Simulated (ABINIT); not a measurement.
# SiTe2 (P-3m1) in ABINIT: a series of runs

Runs on SiTe2. Level: LDA. Tasks: single point.

All numbers are computed with ABINIT 10.8.3 (patched build); they aren't measurements. Logs are shortened: lines on timing, memory, paths and dates and some standing lists are left out, and cuts for length are marked. The log counts tension as positive stress, the text compression.

**1. Starting point**

The structure is trigonal, space group P-3m1 (No. 164). The conventional cell has a = 3.800 Å, b = 3.800 Å, c = 7.079 Å, α = 90.00°, β = 90.00°, γ = 120.00°. Te (site symmetry 3m) is surrounded by 3 Si at 2.72 Å. Si (site symmetry -3m) is surrounded by 6 Te at 2.72 Å.

The cell comes from a database or a generator and needn't be the stable form of this composition.

**2. Single point, LDA**

run.abi

```
# Pseudopotentials
pp_dirpath "./"
pseudos "Te.upf, Si.upf"

# Structure
acell 3.8004703723 3.8004703722 7.0790864 Angstrom
rprim
     1.0000000000     0.0000000000     0.0000000000
    -0.5000000000     0.8660254038     0.0000000000
     0.0000000000     0.0000000000     1.0000000000
ntypat 2
znucl 52 14
natom 3
typat 1 1 2
xred
     0.6666666667     0.3333333333     0.2265916000
     0.3333333333     0.6666666667     0.7734084000
     0.0000000000     0.0000000000     0.0000000000

# Plane-wave basis
ecut 35.0

# k points
kptopt 1
ngkpt 6 6 3
nshiftk 1
shiftk 0.0 0.0 0.0

# Exchange and correlation
ixc 7

# Bands and occupations
nband 22
occopt 3
tsmear 0.05 eV

# SCF cycle
nstep 100
tolvrs 1.0e-10

# Output
iomode 3
prtwf 0
prtden 0
prteig 0
prtebands 0
enunit 2
prtvol 2
```

Potentials or basis: PseudoDojo NC SR LDA v0.4.1 standard.

Command:

```
$ mpirun --bind-to none -np 4 abinit run.abi > log 2>&1
```

run.abo:

```text
.Version 10.8.3 of ABINIT
 Symmetries : space group P-3 m 1 (#164); Bravais hP (primitive hexag.)
================================================================================
 Values of the parameters that define the memory need of the present run
     intxc =       0    ionmov =       0      iscf =       7    lmnmax =       6
     lnmax =       6     mgfft =      72  mpssoang =       3    mqgrid =    3563
     natom =       3  nloc_mem =       1    nspden =       1   nspinor =       1
    nsppol =       1      nsym =      12    n1xccc =    2501    ntypat =       2
    occopt =       3   xclevel =       1
       mpw =        5958          nfft =      115200          nkpt =          17
================================================================================
================================================================================

--------------------------------------------------------------------------------
------------- Echo of variables that govern the present computation ------------
--------------------------------------------------------------------------------
 -outvars: echo values of preprocessed input variables --------
            acell      7.1818481533E+00  7.1818481531E+00  1.3377534518E+01 Bohr
              amu      1.27600000E+02  2.80855000E+01
             ecut      3.50000000E+01 Hartree
           enunit           2
              ixc           7
         kptrlatt        6    0    0      0    6    0      0    0    3
          kptrlen      4.01326036E+01
            natom           3
            nband          22
            ngfft          40      40      72
             nkpt          17
            nstep         100
             nsym          12
           ntypat           2
           occopt           3
           prtden           0
        prtebands           0
           prteig           0
           prtvol           2
            prtwf           0
            rprim      1.0000000000E+00  0.0000000000E+00  0.0000000000E+00
                      -5.0000000000E-01  8.6602540380E-01  0.0000000000E+00
                       0.0000000000E+00  0.0000000000E+00  1.0000000000E+00
          spgroup         164
           tolvrs      1.00000000E-10
           tsmear      1.83746611E-03 Hartree
            typat      1  1  2
           xangst      1.9002351862E+00  1.0971012962E+00  1.6040615139E+00
                       3.3333332928E-11  2.1942025925E+00  5.4750248861E+00
                       0.0000000000E+00  0.0000000000E+00  0.0000000000E+00
            xcart      3.5909240767E+00  2.0732209823E+00  3.0312369504E+00
                       6.2990870099E-11  4.1464419645E+00  1.0346297567E+01
                       0.0000000000E+00  0.0000000000E+00  0.0000000000E+00
[... 357 lines left out ...]
   3.32226    4.26514    5.75716    7.00143    7.77418    8.44049
 kpt#   3, nband= 22, wtk=  0.05556, kpt=  0.3333  0.0000  0.0000 (reduced coord)
 -32.45124  -32.45056  -32.44475  -32.44448  -32.40629  -32.40508  -32.40382  -32.40131
 -32.38673  -32.38570   -8.10498   -6.71419   -2.78217   -0.54013    0.76125    1.60729
   3.15240    3.86639    4.27464    7.30268    8.16066    8.28930
 kpt#   4, nband= 22, wtk=  0.02778, kpt=  0.5000  0.0000  0.0000 (reduced coord)
 -32.45140  -32.45061  -32.44266  -32.44239  -32.40716  -32.40544  -32.40462  -32.40137
 -32.38541  -32.38467   -7.09008   -6.79275   -3.63417   -1.15500    0.91230    1.28278
   2.35907    3.63309    3.91361    6.92296    8.06709    8.33040
 kpt#   5, nband= 22, wtk=  0.05556, kpt=  0.1667  0.1667  0.0000 (reduced coord)
[... 36 lines left out ...]
 -32.45053  -32.45006  -32.44631  -32.44613  -32.40537  -32.40527  -32.40320  -32.40170
 -32.38721  -32.38635   -8.35476   -6.92531   -2.28080    0.12512    0.56413    1.94115
   2.64443    3.24122    5.68908    7.22366    8.43655    9.02792
 kpt#  15, nband= 22, wtk=  0.11111, kpt=  0.3333  0.1667  0.3333 (reduced coord)
 -32.44979  -32.44919  -32.44407  -32.44384  -32.40684  -32.40541  -32.40435  -32.40204
 -32.38533  -32.38482   -7.29296   -6.56834   -3.53748   -0.88105    0.21198    1.09148
   2.32700    3.27330    4.78181    7.32934    8.24524    8.85595
 kpt#  16, nband= 22, wtk=  0.11111, kpt=  0.5000  0.1667  0.3333 (reduced coord)
 -32.44980  -32.44918  -32.44406  -32.44384  -32.40686  -32.40541  -32.40432  -32.40205
 -32.38532  -32.38483   -7.28710   -6.58060   -3.50408   -0.96863    0.32688    0.92146
   2.53042    3.19437    4.94673    7.22129    7.76947    8.72827
 kpt#  17, nband= 22, wtk=  0.03704, kpt=  0.3333  0.3333  0.3333 (reduced coord)
 -32.44691  -32.44619  -32.44577  -32.44577  -32.40719  -32.40489  -32.40489  -32.40261
 -32.38460  -32.38460   -6.59580   -6.59580   -4.02202   -0.43223   -0.43223   -0.20217
   2.88359    2.88359    4.89349    7.84288    7.84288    8.39132
 Total charge density [el/Bohr^3]
)     Maximum=    1.5819E+00  at reduced coord.    0.4000    0.7750    0.7500
)Next maximum=    1.5819E+00  at reduced coord.    0.3750    0.7750    0.7500
)     Minimum=    1.2442E-03  at reduced coord.    0.0000    0.0000    0.5000
)Next minimum=    1.2567E-03  at reduced coord.    0.0250    0.0000    0.5000
   Integrated=    3.6000E+01

--- !EnergyTerms
iteration_state     : {dtset: 1, }
comment             : Components of total free energy in Hartree
kinetic             :  1.15111542032830E+02
hartree             :  5.95653359616530E+01
xc                  : -5.00687490889795E+01
Ewald energy        : -1.15800891684435E+02
psp_core            :  4.75820174347856E+00
local_psp           : -1.69958799469952E+02
non_local_psp       : -5.71270176492617E+01
internal            : -2.13520378154666E+02
'-kT*entropy'       : -5.06130285245503E-04
total_energy        : -2.13520884284951E+02
total_energy_eV     : -5.81019925386121E+03
band_energy         : -2.45111920866133E+01
...

 Cartesian components of stress tensor (hartree/bohr^3)
  sigma(1 1)=  1.05841656E-04  sigma(3 2)=  0.00000000E+00
  sigma(2 2)=  1.05841656E-04  sigma(3 1)=  0.00000000E+00
  sigma(3 3)=  5.38496168E-05  sigma(2 1)= -1.22575393E-13

-Cartesian components of stress tensor (GPa)         [Pressure= -2.6041E+00 GPa]
- sigma(1 1)=  3.11396902E+00  sigma(3 2)=  0.00000000E+00
- sigma(2 2)=  3.11396902E+00  sigma(3 1)=  0.00000000E+00
- sigma(3 3)=  1.58431043E+00  sigma(2 1)= -3.60629258E-09

== END DATASET(S) ==============================================================
================================================================================

 -outvars: echo values of variables after computation  --------
            acell      7.1818481533E+00  7.1818481531E+00  1.3377534518E+01 Bohr
           etotal     -2.1352088428E+02
            fcart     -2.7416296995E-28 -6.7193508859E-29 -1.1971975977E-04
                       2.8119278969E-28  6.1330987952E-29  1.1971975977E-04
                      -7.0298197423E-30  5.8625209077E-30 -0.0000000000E+00
            rprim      1.0000000000E+00  0.0000000000E+00  0.0000000000E+00
                      -5.0000000000E-01  8.6602540380E-01  0.0000000000E+00
                       0.0000000000E+00  0.0000000000E+00  1.0000000000E+00
           strten      1.0584165571E-04  1.0584165585E-04  5.3849616841E-05
                       0.0000000000E+00  0.0000000000E+00 -1.2257539346E-13
           xangst      1.9002351862E+00  1.0971012962E+00  1.6040615139E+00
                       3.3333332928E-11  2.1942025925E+00  5.4750248861E+00
                       0.0000000000E+00  0.0000000000E+00  0.0000000000E+00
             xred      6.6666666667E-01  3.3333333333E-01  2.2659160000E-01
                       3.3333333333E-01  6.6666666667E-01  7.7340840000E-01
                       0.0000000000E+00  0.0000000000E+00  0.0000000000E+00
 Calculation completed.
```

Wall time 23 s (4 MPI ranks of Arm Neoverse V2, shared host); peak memory 0.32 GiB.

Results:

```yaml
Free_energy: -5810.1993 eV
Pressure: -2.6 GPa
Largest_force: 0.006 eV/Å
Band_gap_on_the_k_mesh: none (metal or under the smearing width)
Valence_electrons_inside_the_program's_atomic_spheres: Te 11.96; Si 1.63
```

Forces in eV/Å, atoms in the order of the input:
```
Te   0.000  0.000 -0.006
Te   0.000  0.000  0.006
Si   0.000  0.000  0.000
```

Levels at points of the mesh, in eV from the Fermi level:
| k point | band 14 | band 15 | band 16 | band 17 | band 18 | band 19 | band 20 | band 21 | band 22 |
| --- | --- | --- | --- | --- | --- | --- | --- | --- | --- |
| (0.00, 0.00, 0.00) | -0.99 | -0.67 | -0.67 | -0.14 | -0.14 | 0.76 | 2.99 | 3.25 | 3.25 |
| (0.50, 0.00, 0.00) | -5.30 | -3.23 | -2.86 | -1.79 | -0.51 | -0.23 | 2.78 | 3.92 | 4.19 |

**3. Single point, LDA**

run.abi, as its differences from that of step 2:

```diff
@@ -14,5 +14,5 @@
 typat 1 1 2
-xred
-     0.6666666667     0.3333333333     0.2265916000
-     0.3333333333     0.6666666667     0.7734084000
+xcart
+     3.5909240746     2.0732209806     3.0312369484
+    -0.0000000003     4.1464419619    10.3462975602
      0.0000000000     0.0000000000     0.0000000000
@@ -34,3 +34,3 @@
 occopt 3
-tsmear 0.05 eV
+tsmear 0.00183747
 
@@ -43,6 +43,10 @@
 prtwf 0
-prtden 0
 prteig 0
 prtebands 0
-enunit 2
+enunit 1
 prtvol 2
+prtden 1
+prtvha 1
+prtvclmb 1
+prtpot 1
+prtelf 1
```

Potentials or basis: PseudoDojo NC SR LDA v0.4.1 standard.

Command:

```
$ mpirun --bind-to none -np 4 abinit run.abi > log 2>&1
```

It took 24 s on 4 MPI ranks of Arm Neoverse V2, shared host; peak memory 0.36 GiB.

Results (log left out):

```
Free energy                                           : -5810.1993 eV
Pressure                                              : -2.6 GPa
Largest force                                         : 0.006 eV/Å
Band gap on the k mesh                                : none (metal or under the smearing width)
Valence electrons inside the program's atomic spheres : Te 11.96; Si 1.63
```

Forces in eV/Å, atoms in the order of the input:
```
Te   0.000  0.000 -0.006
Te   0.000  0.000  0.006
Si   0.000  0.000  0.000
```

Stress tensor (GPa, compression positive):
```
-3.11  0.00  0.00
 0.00 -3.11  0.00
 0.00  0.00 -1.58
```

Levels at points of the mesh, in eV from the Fermi level:
```csv
k point,band 16,band 17,band 18,band 19,band 20,band 21
"(0.00, 0.00, 0.00)",-0.67,-0.14,-0.14,0.76,2.99,3.25
"(0.50, 0.00, 0.00)",-2.86,-1.79,-0.51,-0.23,2.78,3.92
```

The run has no spin-orbit coupling, so splittings on Te are missing.
